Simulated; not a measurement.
# CaNi2 (Fd-3m): equation of state

One table from this session's results is given with a row withheld; the runs are named, their logs left out.

Computed with an electronic-structure code (DFT PBE, scalar-relativistic, plane waves, PAW, unless a step's input says otherwise).

### Starting point

Symmetry: Fd-3m, No. 227, cubic system. Conventional cell: a = 7.197 Å, b = 7.197 Å, c = 7.197 Å, α = 90.00°, β = 90.00°, γ = 90.00°. Ca (site symmetry -43m) is surrounded by 12 Ni at 2.98 Å and 4 Ca at 3.12 Å. Around Ni (site symmetry -3m) lie 6 Ni at 2.54 Å.

As a file:

```xyz
6
Lattice="0.0000 3.5983 3.5983 3.5983 0.0000 3.5983 3.5983 3.5983 0.0000" Properties=species:S:1:pos:R:3 pbc="T T T"
Ca    0.0000    0.0000    0.0000
Ca    1.7992    1.7992    1.7992
Ni    4.4979    4.4979    4.4979
Ni    4.4979    2.6987    2.6987
Ni    2.6987    4.4979    2.6987
Ni    2.6987    2.6987    4.4979
```

This cell comes from an earlier session at PBE: 15.530 Å³/atom at -0.01 GPa, on a 10×10×10 mesh.

Volume factors to run: 0.980, 1.020, 0.960, 1.040.

The first run:

Input file input.yaml:

```yaml
crystal:
  lattice:
    - [0.0, 3.5741699364, 3.5741699364]
    - [3.5741699364, 0.0, 3.5741699364]
    - [3.5741699364, 3.5741699364, 0.0]
  atoms:
    - { symbol: Ca, position: [0.0, 0.0, 0.0] }
    - { symbol: Ca, position: [0.25, 0.25, 0.25] }
    - { symbol: Ni, position: [0.625, 0.625, 0.625] }
    - { symbol: Ni, position: [0.125, 0.625, 0.625] }
    - { symbol: Ni, position: [0.625, 0.125, 0.625] }
    - { symbol: Ni, position: [0.625, 0.625, 0.125] }
basis:
  ecutwfc: 420
  ecutrho_ratio: 4
kpoints:
  mp_grid: { grid: [10, 10, 10] }
hamiltonian:
  xc: pbe
scf:
  occupations: { method: gaussian, width: 0.05 }
output:
  forces: true
  stress: true
  eigenvalues: true
```

Command:

```bash
$ dft run input.yaml --threads 4 --pin off --max-ram 10240MiB --backend cpu --events-out ev --progress --plain --runs-dir out
```

Among the steps run: Volume × 0.980; At 1.020 of the relaxed volume; At 0.960 of the relaxed volume; At 1.040 of the relaxed volume.

One table of the session follows, with a row left open; its other results are not shown here.

It belongs to the step «The fit». 

```
volume (Å³/atom)  energy (meV/atom)  pressure (GPa)
          14.909               7.59            4.10
          15.220               1.80            1.93
          15.530               0.00           -0.01
          15.841                  ?               ?
          16.151               6.76           -3.33
```

Estimate the missing values for volume (Å³/atom) = 15.841.

Worked estimate for «energy (meV/atom)». A straight line through the neighbours (15.530, 0.00) and (16.151, 6.76) gives 0.00 + (6.76 − 0.00) × (15.841 − 15.530) / (16.151 − 15.530) = 3.39; a parabola fitted to 3 rows on both sides gives 1.66.

As computed: energy (meV/atom): 1.77; pressure (GPa): -1.76. In «energy (meV/atom)» the line misses by +1.62 and the parabola by -0.11.

Run times: 5 of the runs behind this (PBE single point; inputs of 6 atoms) took 2.2 to 17 s of wall time each (median 2.2 s), on 4 threads of Intel Xeon Platinum 8488C (Sapphire Rapids). The hosts were shared, and the program was a development build.
